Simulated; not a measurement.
# NiHg: response to a stretch of c alone

One table from this session's results is given with a row withheld; the runs are named, their logs left out.

Program: an electronic-structure code. Level of theory: DFT PBEsol, scalar-relativistic, plane waves, PAW. These are calculated values, not measurements.

3 further runs of the same task are left out: 3 set aside as unsound or not needed.

## The starting structure

It takes space group Pm-3m (No. 221, cubic). Conventional cell: a = 3.089 Å, b = 3.089 Å, c = 3.089 Å, α = 90.00°, β = 90.00°, γ = 90.00°. Ni (site symmetry m-3m) is surrounded by 8 Hg at 2.68 Å. Hg (site symmetry m-3m) has 8 Ni at 2.68 Å as nearest neighbours.

Structure file:

```cif
data_structure
_symmetry_space_group_name_H-M 'P 1'
_symmetry_Int_Tables_number 1
_cell_length_a 3.0882
_cell_length_b 3.0882
_cell_length_c 3.0904
_cell_angle_alpha 90.000
_cell_angle_beta 90.000
_cell_angle_gamma 90.000
_cell_volume 29.47
loop_
_atom_site_label
_atom_site_type_symbol
_atom_site_fract_x
_atom_site_fract_y
_atom_site_fract_z
_atom_site_occupancy
Ni1 Ni 0.50000 0.50000 0.50000 1
Hg1 Hg 0.00000 0.00000 0.00000 1
```

It is the result of an earlier relaxation at this level (volume 14.74 Å³/atom; gap on the mesh: none (metal)).

Set-up of the first run:

The input, input.yaml:

```yaml
crystal:
  lattice:
    - [3.0882219049, 0.0, 0.0]
    - [0.0, 3.0882219049, 0.0]
    - [0.0, 0.0, 3.0903711779]
  atoms:
    - { symbol: Ni, position: [0.5, 0.5, 0.5] }
    - { symbol: Hg, position: [0.0, 0.0, 0.0] }
basis:
  ecutwfc: 420
kpoints:
  mp_grid: { grid: [14, 14, 14] }
hamiltonian:
  xc: pbesol
scf:
  occupations: { method: gaussian, width: 0.1 }
output:
  forces: true
  stress: true
  eigenvalues: true
```

Steps of the session up to this table: Reference cell for the strains; The cell strained by -2.0 %; At +2.0 %; The cell strained by -4.0 %; The cell strained by +4.0 %; Strain -6.0 %; Strain +6.0 %.

One of the session's tables, all rows but one given; the rest of the session is left out.

It belongs to the step «Energy and stress against strain (a metal throughout)». Lengths are those of the vectors of the cell that was run; stresses in GPa:

```
strain (%)  ΔE (meV/atom)  c (Å)
      -6.0           30.0  2.905
      -4.0           12.6  2.967
      -2.0              ?      ?
      +0.0            0.0  3.090
      +2.0            2.8  3.152
      +4.0           10.6  3.214
      +6.0           22.7  3.276
```

**Question.** Estimate the row for strain (%) = -2.0.

Worked estimate for «ΔE (meV/atom)». A straight line through the neighbours (-4.0, 12.6) and (0.0, 0.0) gives 12.6 + (0.0 − 12.6) × (-2.0 + 4.0) / (0.0 + 4.0) = 6.3; a parabola fitted to 4 rows on both sides gives 2.9.

The run gave: ΔE (meV/atom): 3.0; c (Å): 3.029. In «ΔE (meV/atom)» the line misses by +3.3 and the parabola by -0.1.

ΔE is over the unstrained cell. Stress in GPa, positive in compression, on the Cartesian axes of the input. 

To keep in mind: Spin polarisation is off in the runs that give these values; a magnetic solution could lie lower.

Wall times with 2 atoms in the input: PBEsol single point (7 runs), 6.5 to 8.3 s each; PBEsol cell relaxation, 40 s. They ran on one thread (processor not recorded). Launch command of the longest: `dft run input.yaml --threads 1 --pin off --max-ram 1331MiB --backend cpu --events-out ev --progress --plain --runs-dir out`. This isn't a like-for-like benchmark. The program was a development build.
